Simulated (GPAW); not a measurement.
Runs of GPAW 26.7.0 on LiCl. It takes space group Fm-3m (No. 225, cubic). Conventional cell: a = 5.130 Å, b = 5.130 Å, c = 5.130 Å, α = 90.00°, β = 90.00°, γ = 90.00°. Around Cl (site symmetry m-3m) lie 6 Li at 2.56 Å. Around Li (site symmetry m-3m) lie 6 Cl at 2.56 Å. 

| task | level | potentials or basis | cell | smearing | optimizer | fmax | max steps | target pressure | convergence | gap on the mesh (eV) | pressure (GPa) |
| --- | --- | --- | --- | --- | --- | --- | --- | --- | --- | --- | --- |
| single point | PBE | GPAW PAW data sets (gpaw-data 1.2.1), pw | as given | gaussian 0.016 eV | - | - | - | - | - | 6.32 | 0.5 |
| single point | PBE | GPAW PAW data sets (gpaw-data 1.2.1), pw | as given | gaussian 0.026 eV | - | - | - | - | - | 6.32 | 0.5 |
| single point | PBE | GPAW PAW data sets (gpaw-data 1.2.1), pw | as given | gaussian 0.023 eV | - | - | - | - | - | 6.32 | 0.5 |
| relaxation of cell and atoms | RPBE+D3(BJ) | the program's PAW data sets (release 1.2.1) made for this functional, pw | relaxed to 5 GPa | fermi-dirac 0.05 eV | FIRE | 0.01 eV/Å | 40 | 5 GPa | density=1e-05 forces=0.0001 | 7.21 | 4.9 |
| single point | PBE | GPAW PAW data sets (gpaw-data 1.2.1), pw | as given | gaussian 0.022 eV | - | - | - | - | - | 6.32 | 0.5 |
| single point | PBE | GPAW PAW data sets (gpaw-data 1.2.1), pw | as given | gaussian 0.028 eV | - | - | - | - | - | 6.32 | 0.5 |
| single point | PBE | GPAW PAW data sets (gpaw-data 1.2.1), pw | as given | gaussian 0.027 eV | - | - | - | - | - | 6.32 | 0.5 |
| single point | PBE | GPAW PAW data sets (gpaw-data 1.2.1), pw | as given | gaussian 0.021 eV | - | - | - | - | - | 6.32 | 0.5 |
| relaxation of cell and atoms | PBEsol+D4 | PAW data sets generated in the run's folder for this functional, pw | relaxed to -2 GPa | fermi-dirac 0.05 eV | BFGS | 0.01 eV/Å | 40 | -2 GPa | density=1e-05 forces=0.0001 | (a) | -2.0 |
| single point | PBE | GPAW PAW data sets (gpaw-data 1.2.1), pw | as given | gaussian 0.019 eV | - | - | - | - | - | 6.32 | 0.5 |
| single point | PBE | GPAW PAW data sets (gpaw-data 1.2.1), pw | as given | gaussian 0.015 eV | - | - | - | - | - | 6.32 | 0.5 |
| single point | PBE | GPAW PAW data sets (gpaw-data 1.2.1), pw | as given | gaussian 0.024 eV | - | - | - | - | - | 6.32 | 0.5 |

Alike in all rows: no spin polarisation; k mesh 9 × 9 × 9; cutoff (eV) 800.

Question: Fill in the values left out.

Answer: (a) 6.08.

Caveats: an odd mesh through Γ misses points on the zone boundary, where band edges often lie; the real-space grid changes only in steps as the cell moves (some runs).

Wall-clock times with 2 atoms in the input: PBE single point (10 runs), 8.8 to 9.1 s each; PBEsol+D4 cell relaxation, 52 s; RPBE+D3(BJ) cell relaxation, 3.4 min. They ran on one thread of Arm Neoverse V2. This isn't a like-for-like benchmark. The hosts were shared, so the times are rough.
